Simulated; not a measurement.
Method: PBE with spin–orbit coupling; two-component spinors; PAW, 420 eV, 10×10×10 k-mesh, Gaussian smearing of 0.05 eV. The datasets are the program's generated set soft_2.

A compound X2CuO3 has these computed properties.

```yaml
Space_group: Immm (No. 71)
Conventional_cell: a = 3.546 Å, b = 3.972 Å, c = 12.664 Å, α = 90.00°, β = 90.00°, γ = 90.00°
Volume: 14.87 Å³/atom
Band_gap: zero (metallic)
Density_of_states_at_the_Fermi_level: 0.12 states/(eV·atom)
Magnetic_state: non-magnetic (the starting moments died out)
Site_spin_moments: none
Formation_energy_from_the_elements_0_K_uncorrected: -2.08 eV/atom
```

Spin axis [001].

Sites: X on 4j, Cu on 2d, O on 4j, O on 2a.

Problem. Which element is X?
A. Sr
B. Rb
C. Y
D. Zr

Solution. A. X is Sr, so the compound is Sr2CuO3.

The chain of runs began from a cell as deposited in COD, expanded in volume.

The starting moments died out; a magnetic state reached from other starts isn't excluded. No antiparallel order was tried, and in such compounds it can hold moments and open a gap where a parallel start collapses.

The run behind this (6 atoms in its input, 3 SCF iterations) took 9 min of wall time on 4 threads of AMD EPYC 7R43 (Zen 3), with a peak memory of 4.7 GiB. The host was shared, so the time is rough. The program was a development build.
